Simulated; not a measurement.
# Sn2Ir (Fm-3m): notebook

Aim: see how the results for Sn2Ir move with the level of theory and the settings. Levels: RPBE+D4, revPBE+D3(BJ). Tasks: relaxation of cell and atoms.

Program: an electronic-structure code. These are calculated values, not measurements. Logs are shortened: lines on timing, memory, paths and dates and some standing lists are left out, and cuts for length are marked.

**1. The structure**

Symmetry: Fm-3m, No. 225, cubic system. The conventional cell has a = 6.338 Å, b = 6.338 Å, c = 6.338 Å, α = 90.00°, β = 90.00°, γ = 90.00°. Ir (site symmetry m-3m) has 8 Sn at 2.74 Å as nearest neighbours. Around Sn (site symmetry -43m) lie 4 Ir at 2.74 Å.

**2. Relaxation of cell and atoms, RPBE+D4**

input.yaml reads:

```yaml
crystal:
  lattice:
    - [0.0, 3.169, 3.169]
    - [3.169, 0.0, 3.169]
    - [3.169, 3.169, 0.0]
  atoms:
    - { symbol: Ir, position: [0.0, 0.0, 0.0] }
    - { symbol: Sn, position: [0.75, 0.75, 0.75] }
    - { symbol: Sn, position: [0.25, 0.25, 0.25] }
hamiltonian:
  xc: rpbe
  pseudopotentials: { kind: paw }
  dispersion: d4
kpoints:
  mp_grid: { grid: [7, 7, 7] }
scf:
  occupations: { method: fermi_dirac, width: 0.05 }
output:
  forces: true
  stress: true
  eigenvalues: true
relax:
  f_tol: 0.01
  max_steps: 40
  cell: { stress_tol: 0.05 }
```

Potentials or basis: built-in PAW.

Run with:

```console
dft run input.yaml --threads 2 --pin off --max-ram 5632MiB --backend cpu --events-out ev --progress --plain --runs-dir out
```

Output:

```text
Warning: RAYON_NUM_THREADS=2 ignored (pool sized by the plan → 2); use --threads N
Engine: dft, x86_64-unknown-linux-gnu
Pseudopotentials: kind: paw
Pseudopotential: Ir, paw, valence charge 17, recommended cutoff 420 eV (normal), Ir.paw
Pseudopotential: Sn, paw, valence charge 14, recommended cutoff 420 eV (normal), Sn.paw
Functional definition: RPBE
  parameter kappa = 0.804
  parameter beta = 0.06672455060314922
  exchange = rpbe_x(kappa = kappa, mu = beta*pi^2/3)
  correlation = pbe_c(beta = beta)
Crystal: 3 atoms, lattice volume = 63.650 Å³
Basis set: ecut = 420 eV, 1243 PW (Γ), exchange–correlation on 60×60×60 points (8 copies of the dense FFT grid, shifted against one another)
Bands: 27, of which v1, the nominal top of the filled ones, is band 23 counted from 1 (22 counted from 0)
Symmetry: 48 space group operations
Space group: Fm-3m (ITA 225), of the structure as read, at distance tolerance 4.0e-5 Å
k-points: 20 of 343
Non-local potential: Ir, projectors of the file, l = 0: 3, l = 1: 2, l = 2: 2, l = 3: 1
Non-local potential: Sn, projectors of the file, l = 0: 2, l = 1: 2, l = 2: 2, l = 3: 2
PAW form: soft (Blöchl's): semilocal exchange-correlation on the pseudo side does not see the compensation charge
PAW frozen core: Ir, regenerated for the run's functional, and the local potential with it (the file was generated under x = pbe(κ = 0.804, μ = 0.2195149727645171), c = pbe(β = 0.06672455060314922))
PAW frozen core: Sn, regenerated for the run's functional, and the local potential with it (the file was generated under x = pbe(κ = 0.804, μ = 0.2195149727645171), c = pbe(β = 0.06672455060314922))
PAW one-centre angular grid: Ir, 590 points (default); XC on 64 Gauss nodes
PAW one-centre angular grid: Sn, 590 points (default); XC on 64 Gauss nodes
Initial density: superposition of atomic densities (neutral atoms: chi_scale 0, normalization atom), corrected by the library's trained network
Initial wavefunctions: pseudopotential atomic-orbital guess
Functional: x = rpbe, c = pbe(β = 0.06672455060314922)
SCF iter   1: F=—  HF=-24018.072364 eV  |F-HF|=—  |Δ(HF+E_count)|=         —  Δρ=4.53e-3  dr2=1.79e-2  ethr=1.77e-3  ⟨swp⟩=6.3  Hψ=2333  notcnv=0
preconditioner: auto → none  [insulator: Δε(μ)=0.188 eV  Ē_g=17.112 eV  σ=0.050 eV  W_gap=0.69  n_scr=14 (ndim 8)  ℏωp=28.3 eV  f_vac=0.036  D(μ)=0.69/eV (n_scr^D=0)  ε∞_Penn≈3.7]
SCF iter   2: F=—  HF=-24018.074924 eV  |F-HF|=—  |Δ(HF+E_count)|=   2.56e-3  Δρ=5.26e-3  dr2=3.18e-2  ethr=3.97e-5  ⟨swp⟩=2.1  Hψ=1103  notcnv=0  defer=5
SCF iter   3: F=—  HF=-24018.069156 eV  |F-HF|=—  |Δ(HF+E_count)|=   5.77e-3  Δρ=8.09e-4  dr2=3.38e-4  ethr=3.97e-5  ⟨swp⟩=2.0  Hψ=756  notcnv=0  defer=5
SCF iter   4: F=—  HF=-24018.069246 eV  |F-HF|=—  |Δ(HF+E_count)|=   8.99e-5  Δρ=2.47e-4  dr2=1.31e-5  ethr=7.51e-7  ⟨swp⟩=2.0  Hψ=699  notcnv=0  defer=5
SCF iter   5: F=—  HF=-24018.069284 eV  |F-HF|=—  |Δ(HF+E_count)|=   3.78e-5  Δρ=3.00e-5  dr2=2.31e-7  ethr=2.92e-8  ⟨swp⟩=2.6  Hψ=956  notcnv=0  defer=5
SCF iter   6: F=-24018.069285 eV  HF=-24018.069285 eV  |F-HF|=1.72e-8  |Δ(HF+E_count)|=   1.38e-6  Δρ=1.02e-5  dr2=4.55e-8  ethr=2.22e-10  ⟨swp⟩=7.0  Hψ=2532  notcnv=0
SCF 1 converged in 6 iterations: F = -24018.069285 eV  dr2 = 4.55e-8
relax step   1: F+E_penalty+E_count = -24018.06928536 eV  Δ(F+E_penalty+E_count) = +0.000e0 eV  max|allowed force component| = 3.547e-17 eV/Å  Δτ_max = 0.0000 Å  P = -0.183 GPa  Ω = 63.650 Å³  (6 SCF iters, dr2 threshold 1.00e-7 eV, accepted)
Crystal: 3 atoms, lattice volume = 63.388 Å³
Initial density: handed on by an earlier stage of this run
Initial wavefunctions: those handed on with the density
iter 1 solved again at ethr=9.76e-8 eV; its pass at ethr=3.10e-3 eV (dr2=4.39e-5 eV) is discarded
SCF iter   1: F=—  HF=-24018.069306 eV  |F-HF|=—  |Δ(HF+E_count)|=         —  Δρ=1.92e-4  dr2=3.72e-5  ethr=9.76e-8  ⟨swp⟩=3.0  Hψ=2701  notcnv=0
preconditioner: auto → none  [insulator: Δε(μ)=0.178 eV  Ē_g=17.121 eV  σ=0.050 eV  W_gap=0.67  n_scr=14 (ndim 8)  ℏωp=28.4 eV  f_vac=0.036  D(μ)=0.67/eV (n_scr^D=0)  ε∞_Penn≈3.7]
SCF iter   2: F=—  HF=-24018.069313 eV  |F-HF|=—  |Δ(HF+E_count)|=   6.80e-6  Δρ=2.06e-4  dr2=3.69e-5  ethr=8.27e-8  ⟨swp⟩=2.0  Hψ=704  notcnv=0
SCF iter   3: F=—  HF=-24018.069308 eV  |F-HF|=—  |Δ(HF+E_count)|=   4.71e-6  Δρ=8.20e-5  dr2=7.54e-6  ethr=8.19e-8  ⟨swp⟩=2.0  Hψ=668  notcnv=0
SCF iter   4: F=—  HF=-24018.069308 eV  |F-HF|=—  |Δ(HF+E_count)|=   1.11e-7  Δρ=3.02e-5  dr2=9.47e-7  ethr=1.68e-8  ⟨swp⟩=1.9  Hψ=595  notcnv=0
SCF iter   5: F=-24018.069308 eV  HF=-24018.069308 eV  |F-HF|=5.03e-9  |Δ(HF+E_count)|=   1.71e-7  Δρ=5.80e-6  dr2=2.90e-8  ethr=1.86e-10  ⟨swp⟩=3.6  Hψ=2060  notcnv=0
SCF 2 converged in 5 iterations: F = -24018.069308 eV  dr2 = 2.90e-8
relax step   2: F+E_penalty+E_count = -24018.06930816 eV  Δ(F+E_penalty+E_count) = -2.280e-5 eV  max|allowed force component| = 5.551e-17 eV/Å  Δτ_max = 0.0000 Å  P = +0.353 GPa  Ω = 63.388 Å³  energy of the carried Pulay correction = +1.594e-4 eV  (5 SCF iters, dr2 threshold 8.37e-8 eV, rejected (line search))
Crystal: 3 atoms, lattice volume = 63.560 Å³
iter 1 solved again at ethr=4.19e-8 eV; its pass at ethr=3.10e-3 eV (dr2=1.89e-5 eV) is discarded
SCF iter   1: F=—  HF=-24018.069390 eV  |F-HF|=—  |Δ(HF+E_count)|=         —  Δρ=1.21e-4  dr2=1.46e-5  ethr=4.19e-8  ⟨swp⟩=3.0  Hψ=2704  notcnv=0
preconditioner: auto → none  [insulator: Δε(μ)=0.176 eV  Ē_g=17.107 eV  σ=0.050 eV  W_gap=0.66  n_scr=14 (ndim 8)  ℏωp=28.3 eV  f_vac=0.036  D(μ)=0.70/eV (n_scr^D=0)  ε∞_Penn≈3.7]
SCF iter   2: F=—  HF=-24018.069397 eV  |F-HF|=—  |Δ(HF+E_count)|=   7.77e-6  Δρ=1.30e-4  dr2=1.48e-5  ethr=3.25e-8  ⟨swp⟩=2.0  Hψ=704  notcnv=0
SCF iter   3: F=—  HF=-24018.069394 eV  |F-HF|=—  |Δ(HF+E_count)|=   3.75e-6  Δρ=5.13e-5  dr2=2.91e-6  ethr=3.25e-8  ⟨swp⟩=2.0  Hψ=668  notcnv=0
SCF iter   4: F=—  HF=-24018.069391 eV  |F-HF|=—  |Δ(HF+E_count)|=   2.39e-6  Δρ=1.82e-5  dr2=3.36e-7  ethr=6.47e-9  ⟨swp⟩=1.9  Hψ=610  notcnv=0
SCF iter   5: F=—  HF=-24018.069391 eV  |F-HF|=—  |Δ(HF+E_count)|=   7.09e-8  Δρ=3.50e-6  dr2=1.04e-8  ethr=7.47e-10  ⟨swp⟩=2.0  Hψ=678  notcnv=0
SCF iter   6: F=—  HF=-24018.069391 eV  |F-HF|=—  |Δ(HF+E_count)|=   7.66e-9  Δρ=4.33e-7  dr2=2.01e-10  ethr=2.31e-11  ⟨swp⟩=2.0  Hψ=702  notcnv=0
SCF iter   7: F=-24018.069391 eV  HF=-24018.069391 eV  |F-HF|=1.46e-11  |Δ(HF+E_count)|=  6.77e-10  Δρ=6.80e-8  dr2=2.57e-12  ethr=1.00e-12  ⟨swp⟩=6.8  Hψ=2542  notcnv=0
SCF 3 converged in 7 iterations: F = -24018.069391 eV  dr2 = 2.57e-12
relax step   3: F+E_penalty+E_count = -24018.06939139 eV  Δ(F+E_penalty+E_count) = -1.060e-4 eV  max|allowed force component| = 7.864e-17 eV/Å  Δτ_max = 0.0000 Å  P = -0.001 GPa  Ω = 63.560 Å³  energy of the carried Pulay correction = +5.448e-5 eV  (7 SCF iters, accepted)
Initial wavefunctions: pseudopotential atomic-orbital guess (no wavefunctions were taken with the density)
iter 1 solved again at ethr=1.07e-8 eV; its pass at ethr=3.10e-3 eV (dr2=4.80e-6 eV) is discarded
SCF iter   1: F=—  HF=-24018.069334 eV  |F-HF|=—  |Δ(HF+E_count)|=         —  Δρ=2.90e-6  dr2=9.12e-10  ethr=1.07e-8  ⟨swp⟩=4.0  Hψ=4077  notcnv=0
preconditioner: auto → none  [insulator: Δε(μ)=0.177 eV  Ē_g=17.107 eV  σ=0.050 eV  W_gap=0.66  n_scr=14 (ndim 8)  ℏωp=28.3 eV  f_vac=0.036  D(μ)=0.70/eV (n_scr^D=0)  ε∞_Penn≈3.7]
SCF iter   2: F=—  HF=-24018.069341 eV  |F-HF|=—  |Δ(HF+E_count)|=   6.80e-6  Δρ=1.42e-6  dr2=2.58e-10  ethr=2.03e-12  ⟨swp⟩=3.1  Hψ=1119  notcnv=0
SCF iter   3: F=—  HF=-24018.069341 eV  |F-HF|=—  |Δ(HF+E_count)|=  5.68e-10  Δρ=9.10e-7  dr2=9.55e-10  ethr=1.00e-12  ⟨swp⟩=2.1  Hψ=750  notcnv=0  recentre
SCF iter   4: F=-24018.069341 eV  HF=-24018.069341 eV  |F-HF|=1.09e-11  |Δ(HF+E_count)|=  1.56e-10  Δρ=2.17e-7  dr2=1.01e-11  ethr=1.00e-12  ⟨swp⟩=5.5  Hψ=2855  notcnv=0
SCF 4 converged in 4 iterations: F = -24018.069341 eV  dr2 = 1.01e-11
relax step   4: F+E_penalty+E_count = -24018.06934100 eV  Δ(F+E_penalty+E_count) = +5.038e-5 eV  max|allowed force component| = 7.401e-17 eV/Å  Δτ_max = 0.0000 Å  P = -0.001 GPa  Ω = 63.560 Å³  stress off target by 8.35e-4 GPa  SCF on the basis re-selected at this cell (its energy is not comparable with the rows above)  (4 SCF iters)
basis re-selected at this cell: Δ(F+E_penalty+E_count) = +5.038e-5 eV, ΔP = +0.001 GPa vs the last step (what re-selecting the basis moved, of the pressure what is left beyond the Pulay correction that the steps carried, after the strain that the cell walked since its last selection, with what the two solves' SCF thresholds leave and, on support functions, any second-order correction that the steps lacked; it is no measure of the basis error at this ecutwfc). This SCF's stress stands 8.35e-4 GPa from its target on what of the cell is left free (relax.cell.stress_tol is 5.00e-2 GPa) and its largest allowed force component is 7.40e-17 eV/Å (relax.f_tol is 1.00e-2 eV/Å): within both
SCF converged after 4 iterations
Free energy (F): -24018.069341 eV
Harris-Foulkes:  -24018.069341 eV  (|F-HF|=1.09e-11)
Internal energy: -24018.062604 eV  (E = F + TS)
E sigma→0 (E₀):  -24018.065972 eV
Entropy (-TS):   -0.006737 eV (-2.246 meV/atom)
Fermi energy:    14.962183 eV
--- Per-component energies (eV) ---
  E_band       = -296.471963
  E_kinetic    = 1002.303836
  E_local      = -3250.514140  (includes V_loc(G=0)·N_el)
  E_nonlocal   = 8.539832
  E_hartree    = 1694.359162
  E_xc         = -1034.592581
  E_vxc        = -491.612897  (∫ρ·V_xc dr)
  E_paw        = -17533.445725  (= ΣΔE_a)
  E_vpaw       = -953.907176  (= ΣTr[D̂ρ^β])
  E_aug_tail   = 0.000069  (compensation charges beyond the density's cutoff)
  E_ewald      = -4901.666094
  E_disp       = -3.067995  (pairwise vdW)
  E_core_change = 0.021033  (= ΣΔE_core)
  E_smearing   = -0.006737  (= −TS)
  E_closure    = 0.000000  (closes the sum)
  Σ components = -24018.069341   (vs F -24018.069341, Δ=0.00e0)
--- Forces (eV/Å), atoms counted from 1 ---
  atom   1  Ir    -0.00000000     0.00000000     0.00000000
  atom   2  Sn     0.00000000    -0.00000000    -0.00000000
  atom   3  Sn    -0.00000000     0.00000000     0.00000000
  max |Σ_I F_I| component: 2.78e-17 eV/Å
--- Stress (GPa, compression-positive) ---
       -0.000835       0.000000       0.000000
       -0.000000      -0.000835       0.000000
        0.000000       0.000000      -0.000835
  P = ⅓ Tr σ = -0.0008 GPa (-0.008 kbar)
--- Band table (eV; the first three rows and the last of 20) ---
  k-point 0: bands = ["-76.5432", "-33.5090", "-33.5090", "-33.5090", "-6.6502", "-6.6502", "-6.5325", "-6.5325", "-6.5325", "-6.3738", "-6.3738", "-6.3738", "-6.2391", "-6.2391", "3.4148", "10.5476", "10.5476", "10.5476", "12.7839", "12.7839", "12.8727", "18.5900", "18.5900", "18.5900", "18.9232", "18.9232", "18.9232"]
  k-point 1: bands = ["-76.5432", "-33.5093", "-33.5090", "-33.5090", "-6.6302", "-6.6302", "-6.5305", "-6.5244", "-6.5244", "-6.3812", "-6.3812", "-6.3785", "-6.2603", "-6.2603", "3.6678", "9.7252", "10.6741", "10.6741", "12.6965", "12.6965", "13.7900", "16.0935", "17.4696", "17.4696", "18.7569", "19.1598", "19.1598"]
  k-point 2: bands = ["-76.5432", "-33.5098", "-33.5091", "-33.5091", "-6.5741", "-6.5741", "-6.5172", "-6.5020", "-6.5020", "-6.4021", "-6.4021", "-6.3983", "-6.3187", "-6.3187", "4.3979", "8.4384", "10.9547", "10.9547", "12.6155", "12.6155", "13.4835", "15.5197", "16.1262", "16.1262", "18.0413", "19.1694", "19.1694"]
  k-point 19: bands = ["-76.5432", "-33.5100", "-33.5098", "-33.5092", "-6.5578", "-6.5467", "-6.5211", "-6.4902", "-6.4514", "-6.4449", "-6.4207", "-6.3975", "-6.3539", "-6.3323", "7.0979", "7.1926", "9.4085", "10.3751", "12.2310", "12.2381", "12.7614", "13.1078", "14.1353", "17.6577", "19.0282", "20.3484", "21.5739"]
--- Relaxed structure (3 steps of the walk, 2 accepted, 1 SCFs on fresh bases) ---
  F+E_penalty+E_count = -24018.06934100 eV   max|allowed force component| = 7.401e-17 eV/Å   (the final SCF, on the basis selected at the relaxed cell)
  cell:  # Å, volume = 63.5602 Å³
    - [1.2738430082238974e-35, 3.167513108986946, 3.167513108986946]
    - [3.167513108986946, 0.0, 3.167513108986946]
    - [3.167513108986946, 3.167513108986946, -6.369215041119487e-36]
  atoms:
    - { symbol: Ir, position: [2.1022971090334572e-35, -1.82796975729007e-35, -2.097021583038392e-35] }
    - { symbol: Sn, position: [0.75, 0.75, 0.75] }
    - { symbol: Sn, position: [0.25, 0.25, 0.25] }
```

It took 2.9 s on 2 threads of Intel Xeon 6975P-C (Granite Rapids), shared host; peak memory 0.41 GiB.

What came out:

* Free energy: -24018.0693 eV
* Relaxed volume: 21.19 Å³/atom
* Relaxed cell: a = 4.480 Å, b = 4.480 Å, c = 4.480 Å, α = 60.00°, β = 60.00°, γ = 60.00°
* Space group after relaxing (to 0.05 Å): Fm-3m (No. 225)
* Energy gained by relaxing: 0.0 meV/atom
* Ionic steps: 3
* Pressure after relaxing: 0.0 GPa
* Band gap on the k mesh: none (metal or under the smearing width)

Final structure:
```
Ir Sn
1.0
     0.00000    3.16751    3.16751
     3.16751    0.00000    3.16751
     3.16751    3.16751    0.00000
Ir Sn
1 2
Direct
  0.00000 0.00000 0.00000
  0.75000 0.75000 0.75000
  0.25000 0.25000 0.25000
```

Levels at points of the mesh, in eV from the Fermi level:
| k point | band 20 | band 21 | band 22 | band 23 | band 24 | band 25 | band 26 | band 27 |
| --- | --- | --- | --- | --- | --- | --- | --- | --- |
| (0.00, 0.00, 0.00) | -2.18 | -2.09 | 3.63 | 3.63 | 3.63 | 3.96 | 3.96 | 3.96 |

Caveat: the plane-wave basis is chosen anew once the cell has moved, so the energies of steps on either side of that aren't comparable; pairwise dispersion overbinds metals, which lowers pressure and volume; the PAW data sets come from PBE, with cores solved anew for the run's functional, which leaves a small shift of forces and pressure.

**3. Relaxation of cell and atoms, revPBE+D3(BJ)**

Changes to input.yaml since step 2:

```diff
@@ -10,5 +10,5 @@
 hamiltonian:
-  xc: rpbe
+  xc: revpbe
   pseudopotentials: { kind: paw }
-  dispersion: d4
+  dispersion: d3bj
 kpoints:
```

Potentials or basis: built-in PAW.

Run with:

```console
dft run input.yaml --threads 2 --pin off --max-ram 5632MiB --backend cpu --events-out ev --progress --plain --runs-dir out
```

Run time: 2.7 s. Hardware: 2 threads of Intel Xeon 6975P-C (Granite Rapids), shared host; peak memory 0.42 GiB.

It converged, with:

```yaml
Free_energy: -24008.9745 eV
Relaxed_volume: 21.15 Å³/atom
Relaxed_cell: a = 4.477 Å, b = 4.477 Å, c = 4.477 Å, α = 60.00°, β = 60.00°, γ = 60.00°
Space_group_after_relaxing_to_0.05_Å: Fm-3m (No. 225)
Energy_gained_by_relaxing: 0.1 meV/atom
Ionic_steps: 3
Pressure_after_relaxing: 0.0 GPa
Band_gap_on_the_k_mesh: none (metal or under the smearing width)
```

Step by step:
```
step  energy change (eV)  largest force (eV/Å)  volume (Å³)
   1              0.0000                0.0000        63.65
   2             -0.0004                0.0000        63.44
   3             -0.0003                0.0000        63.44
```

Final structure:
```yaml
crystal:
  lattice:
    - [0.00000, 3.16559, 3.16559]
    - [3.16559, 0.00000, 3.16559]
    - [3.16559, 3.16559, 0.00000]
  atoms:
    - { symbol: Ir, position: [0.00000, 0.00000, 0.00000] }
    - { symbol: Sn, position: [0.75000, 0.75000, 0.75000] }
    - { symbol: Sn, position: [0.25000, 0.25000, 0.25000] }
```

Levels at points of the mesh, in eV from the Fermi level:
```
           k point  band 19  band 20  band 21  band 22  band 23  band 24  band 25  band 26  band 27
(0.00, 0.00, 0.00)    -2.18    -2.18    -2.10     3.63     3.63     3.63     3.97     3.97     3.97
```

Caveat: the plane-wave basis is chosen anew once the cell has moved, so the energies of steps on either side of that aren't comparable; pairwise dispersion overbinds metals, which lowers pressure and volume; the PAW data sets come from PBE, with cores solved anew for the run's functional, which leaves a small shift of forces and pressure.
